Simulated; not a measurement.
# HfSiO4: Zr on a Hf site

Level of theory: PBEsol, no spin polarisation, scalar-relativistic; plane waves to 420 eV (PAW set soft_2), k-mesh 2×2×2.

The relaxed host crystal (Kohn–Sham gap 5.37 eV):

```cif
data_structure
_symmetry_space_group_name_H-M 'P 1'
_symmetry_Int_Tables_number 1
_cell_length_a 5.5281
_cell_length_b 5.5281
_cell_length_c 5.5281
_cell_angle_alpha 106.929
_cell_angle_beta 106.929
_cell_angle_gamma 114.685
_cell_volume 129.24
loop_
_atom_site_label
_atom_site_type_symbol
_atom_site_fract_x
_atom_site_fract_y
_atom_site_fract_z
_atom_site_occupancy
Hf1 Hf 0.00000 0.00000 0.00000 1
Hf2 Hf 0.75000 0.25000 0.50000 1
Si1 Si 0.25000 0.75000 0.50000 1
Si2 Si 0.50000 0.50000 0.00000 1
O1 O 0.13333 0.31813 0.81521 1
O2 O 0.06813 0.75292 0.68479 1
O3 O 0.06813 0.38333 0.31521 1
O4 O 0.50292 0.31813 0.18479 1
O5 O 0.68187 0.49708 0.81521 1
O6 O 0.61667 0.93187 0.68479 1
O7 O 0.24708 0.93187 0.31521 1
O8 O 0.68187 0.86667 0.18479 1
```

Supercell of 36 atoms, rows of the matrix [[1,0,1],[0,1,1],[-2,-2,-1]] times the cell vectors; Zr on a Hf site at (0.000, 0.000, 0.000) in fractions of the cell above. Atoms are relaxed at the host's cell. The cell loses 1 of its 6 Hf, so this is a heavily doped crystal.

How does the lattice relax around the defect, and where do the electrons go?

Distances from the Zr atom (Å), by shell of the perfect crystal:

```csv
shell,perfect crystal,"relaxed, charge 0"
4 O,2.11,2.12
4 O,2.25,2.26
2 Si,2.98,2.99
```

```csv
charge,gap of the cell on the mesh (eV),carriers
0,4.81,none in the bands
```

On this mesh the host's own supercell has a gap of 5.38 eV.

Formation energy of the neutral defect: 0.14 eV, taking atoms from and to the elements' standard states (no corrections for gases), so it belongs to those chemical potentials alone.

Caveats: semilocal functionals make gaps too small, which shifts levels too; small supercell, so energies and levels can be off by tenths of an eV; the atoms kept the symmetry of the start, so a distorted state could lie lower.

Cost: 4 of the runs behind this (inputs of 12 to 36 atoms) took 4.2 to 20 s of wall time each, on 8 threads of Arm Neoverse V2. Among them: PBEsol single point (36 atoms), 4.2 s; PBEsol relaxation (36 atoms), 11 s; PBEsol cell relaxation (12 atoms), 20 s. Launch command: `dft run input.yaml --threads 8 --pin off --max-ram 16384MiB --backend cpu --events-out ev --progress --plain --runs-dir out`. This isn't a like-for-like benchmark. The machines were shared with other jobs. The program was a development build.
